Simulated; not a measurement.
## HfZrW4: how the plane-wave cutoff moves the results

The calculation used DFT PBE, scalar-relativistic, plane waves, PAW.

```xyz
6
Lattice="-0.0050 3.7820 3.7974 3.7673 0.0198 3.7726 3.7747 3.7645 0.0125" Properties=species:S:1:pos:R:3 pbc="T T T"
Zr    0.0235    0.0328   -0.0156
Hf    5.7360    5.6998    5.6948
W     2.8517    2.8522    2.8252
W     2.8210    4.7191    4.7794
W     4.6596    4.7346    2.9017
W     4.7207    2.8403    4.7734
```

The Γ-centred k-mesh is 8×8×8. The occupation rule is Gaussian smearing, 0.1 eV and the spin treatment is unpolarised. The valence charge of the PAW sets is Zr 12, Hf 26, W 14.

The atoms are held and the plane-wave cutoff is swept. Energies are extrapolated to zero smearing and count from the reference run, 600 eV. The cell was strained and its atoms displaced at random, so that forces don't vanish. Spin–orbit coupling is left out. Pressure is positive in compression and holds a correction for the finite cutoff (Pulay stress).

| cutoff (eV) | ΔE (meV/atom) | P (GPa) | largest change of a force component (eV/Å) | plane waves at Γ |
| --- | --- | --- | --- | --- |
| 200 | 3656 | 8.54 | 0.212 | 699 |
| 250 | 530 | 9.45 | 0.008 | 941 |
| 300 | 47.2 | 9.12 | 0.005 | 1243 |
| 350 | 4.07 | 9.00 | 0.001 | 1621 |
| 420 | 1.15 | 8.95 | 0.000 | 2087 |
| 600 | 0.00 | 8.94 | 0.000 | 3613 |

Cost: 6 timed runs behind this (PBE single point; inputs of 6 atoms) took 34 s to 1.8 min of wall time each (median 52 s), on one thread (processor not recorded). The program was a development build.
